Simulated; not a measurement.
**VSe₂: pressure against volume**

VSe₂, P-3m1, a = 3.298 Å, c = 5.982 Å. The structure is a COD entry; whether it is the stable form wasn't checked. The program: PBE+D3(BJ), PAW, 420 eV, Γ-centred 12×12×8 mesh on 3 atoms, Gaussian smearing 0.10 eV; collinear spin, largest moment 0.4 μB. Shape and atoms are relaxed at each volume; pressure is positive in compression.

```
V (Å³/atom) P (GPa)
     16.527     8.95
     17.090        ?
     17.654     3.27
     18.217     1.38
     18.780     0.00
     19.344    -1.12
     19.907    -1.89
     20.658    -2.45
```

Q: Take V0 = 18.780 Å³/atom, fit the third-order Birch–Murnaghan form to the other rows, and predict the missing pressure.

A: With the Eulerian strain f = ½[(V0/V)^(2/3) − 1] and y = P/[3f(1 + 2f)^(5/2)], the form is the line y = B0 + 1.5 B0 (B0′ − 4) f. Rows (f, y): 0.04447, 54.2; 0.02104, 46.7; 0.01025, 42.7; -0.00977, 40.1; -0.01905, 36.4; -0.03078, 31.1. Means f = 0.002693, y = 41.867; Σ(Δf)² = 0.003888, ΣΔfΔy = 1.111; the slope is their ratio. y = 41.10 + 285.9 f GPa, so B0 = 41.1 GPa and B0′ = 4 + 2 × (285.9)/(3 × 41.10) = 8.64. At V = 17.090, f = 0.03244, y = 50.37 and P = 5.74 GPa. The run gave 5.70 GPa, so the fit is 0.04 GPa too high, within the rms miss on the fitted rows (0.06 GPa). Note that the largest moment runs from 0.00 to 0.59 μB along the series. A B0′ outside 2 to 8 is unusual except in layered or molecular crystals, and here it hangs on few rows.

The largest moment runs from 0.00 to 0.59 μB along the series, so B0 and B0′ hold the change of the moment too.

Moments started parallel, and an antiferromagnetic order may lie lower.

Wall time of the runs with 3 atoms in the input, where recorded: PBE+D3(BJ) fixed-volume relaxation (7 runs), 52 to 65 s each; PBE+D3(BJ) cell relaxation, 8.3 min. They ran on one thread of Arm Neoverse V1. Launch command: `dft run input.yaml --threads 1 --pin off --max-ram 2560MiB --backend cpu --events-out ev --progress --plain --runs-dir out`. The times give a sense of scale, and aren't a controlled comparison. The hosts were shared, so the times are rough. The program was a development build.
